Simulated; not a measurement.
**KCl: stiffness from a series of strains**

```
CELL_PARAMETERS angstrom
3.63400 0.00000 0.00000
0.00000 3.63400 0.00000
0.00000 0.00000 3.63400
ATOMIC_POSITIONS crystal
K 0.00000 0.00000 0.00000
Cl 0.50000 0.50000 0.50000
```

Atoms are numbered in the order listed.

The cell is COD entry 1000050, as deposited and not checked against the literature; nothing was relaxed.

All numbers below come from DFT, PBE, all-electron LAPW, scalar-relativistic.

Sampling and basis: a Γ-centred 7×7×7 k mesh, Fermi–Dirac smearing of 0.02 eV, basis error target 0.5 meV/atom, no spin polarisation.

The strain is applied along the Cartesian axes of the cell as listed (the other components stay zero). Fractional coordinates are held (clamped ions).

σ is the change of stress from the unstrained cell, whose pressure is 4.46 GPa (positive in compression); in σ tension is positive, so slopes are stress–strain coefficients at that pressure.

Only quantities that a quadratic follows smoothly over the whole series are listed; rougher ones are left out.

| εzz | σzz (GPa) | σxx (GPa) |
| --- | --- | --- |
| -0.0300 | -2.36 | -0.69 |
| -0.0200 | -1.53 | -0.45 |
| -0.0100 | -0.75 | -0.22 |
| 0.0000 | 0.00 | 0.00 |
| 0.0100 | 0.71 | 0.20 |
| 0.0300 | 2.05 | 0.57 |

Fit the series and read off the stiffness at zero strain.

Least-squares fits y = p0 + p1 x + p2 x² to the rows give σzz (GPa): p1 = 73.4, p2 = -170; σxx (GPa): p1 = 21, p2 = -64. So C11 = 73 GPa and C12 = 21 GPa, which gives B = (C11 + 2 C12)/3 = 38 GPa.

One run, at εzz = 0.0200, is withheld. Predict its row.

The fits give 1.40, 0.39; the run gave 1.40, 0.39.

Time and hardware: 7 timed runs behind this (inputs of 2 atoms) took 6.2 to 9 s of wall time each (median 6.4 s), on one thread of Arm Neoverse V1 or Arm Neoverse V2. Launch command: `dft run input.yaml --threads 1 --pin off --max-ram 3072MiB --backend cpu --events-out ev --progress --plain --runs-dir out`. The hosts were shared with other jobs. The program was a development build.
